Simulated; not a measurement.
Runs of the program on NaBi. Symmetry: P4/mmm, No. 123, tetragonal system. The conventional cell has a = 3.405 Å, b = 3.405 Å, c = 4.867 Å, α = 90.00°, β = 90.00°, γ = 90.00°. Bi (site symmetry 4/mmm) is surrounded by 4 Bi at 3.41 Å and 8 Na at 3.42 Å. Na (site symmetry 4/mmm) is surrounded by 4 Na at 3.41 Å and 8 Bi at 3.42 Å. The cell is a database's computed one.

```csv
task,level,cell,k mesh,smearing,atoms under strain,gap on the mesh (eV),pressure (GPa)
density of states,BLYP,as given,8 × 8 × 6,methfessel-paxton 0.2 eV,-,none,2.5
relaxation of cell and atoms,PBEsol+D3(BJ),relaxed,8 × 8 × 6,fermi-dirac 0.05 eV,-,none,0.0
single point,LDA,as given,8 × 8 × 6,gaussian 0.1 eV,-,none,-2.0
single point,PBEsol,as given,8 × 8 × 6,gaussian 0.1 eV,-,none,(a)
elastic constants,LDA,as given,6 × 6 × 5,fermi-dirac 0.05 eV,clamped,none,(b)
elastic constants,PBEsol,as given,6 × 6 × 5,fermi-dirac 0.05 eV,relaxed,none,-0.5
```

Alike in all rows: potentials or basis built-in PAW; no spin polarisation; cutoff (eV) 420.

Problem. Estimate the missing entries.

Solution. (a) -0.6; (b) -1.9.

Caveats: spin-orbit coupling is left out, which moves the levels of the heavy elements; the PAW data sets come from PBE, with cores solved anew for the run's functional, which leaves a small shift of forces and pressure; the elastic tensor has a negative eigenvalue, so either the cell is unstable as it stands or the mesh is too thin (some runs); the plane-wave basis is chosen anew once the cell has moved, so the energies of steps on either side of that aren't comparable (some runs); pairwise dispersion overbinds metals, which lowers pressure and volume (some runs).

A k mesh can miss the band edges, and the runs leave out spin-orbit coupling on Bi.

A gap of «none» marks a metal or a gap under the smearing width.

Runs at the PBE level aren't shown here.

Timing: 6 timed runs behind this (inputs of 2 atoms) needed 4.2 to 25 s of wall time each (median 15 s), on 2 threads of Intel Xeon at 2.5 GHz (Skylake/Cascade Lake). Among them: PBEsol single point, 4.2 s; LDA single point, 4.3 s; LDA elastic-constant run, 22 s; PBEsol elastic-constant run, 24 s; PBEsol+D3(BJ) cell relaxation, 25 s. Launch command: `dft run input.yaml --threads 2 --pin off --max-ram 5632MiB --backend cpu --events-out ev --progress --plain --runs-dir out`. This isn't a like-for-like benchmark. The hosts were shared, and the program was a development build.
